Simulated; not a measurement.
OsSb2: strain energy, fitted

OsSb2, Pnnm, a = 5.918 Å, b = 6.649 Å, c = 3.188 Å. The structure is a COD entry; whether it is the stable form wasn't checked. The program: LDA, PAW, 420 eV, Γ-centred 6×6×12 mesh on 6 atoms, Gaussian smearing 0.02 eV; no spin polarisation. Series: equal strain along all axes, cell held, atoms relaxed; x is the strain in per cent. y is the free energy over the unstrained cell, V0 = 20.905 Å³/atom.

```tsv
x (%)	y (meV/atom)
-6.0	?
-4.0	167.19
-2.0	38.59
0.0	0.00
2.0	32.89
4.0	121.67
6.0	253.12
```

Fit y = c2 x² + c3 x³ to the other rows, turn c2 into a modulus, and predict the missing energy.

Least squares on the rows shown. y = 9.0595 x² − 0.34072 x³. In eV per unit strain² c2 is 90.59; the stiffness is B for this strain (E = 9/2 B V0 ε², shape held): 2 × 90.59 × 160.2 / (9 × 20.905) = 154 GPa. At x = -6.0 the fit asked for gives 399.74 meV/atom. The run gave 407.93 meV/atom, so the fit is 8.19 meV/atom too low, 2 % of the span of the series, against an rms of 0.80 meV/atom on the fitted rows. The row lies outside the fitted range. With a term in x⁴ added, a fit to the same known rows predicts 406.80 meV/atom, so most of the miss is curvature that the known rows already hold.

Spin–orbit coupling is left out, which can shift energies with elements as heavy as these.

Cost: 13 of the runs behind this (inputs of 6 atoms) took 46 s to 2.7 min of wall time each (median 2 min), on one thread of Arm Neoverse V1. Among them: LDA single point, 46 s; LDA relaxation (6 runs), 2 to 2.7 min each. The times give a sense of scale, and aren't a controlled comparison. The hosts were shared, so the times are rough. The program was a development build.
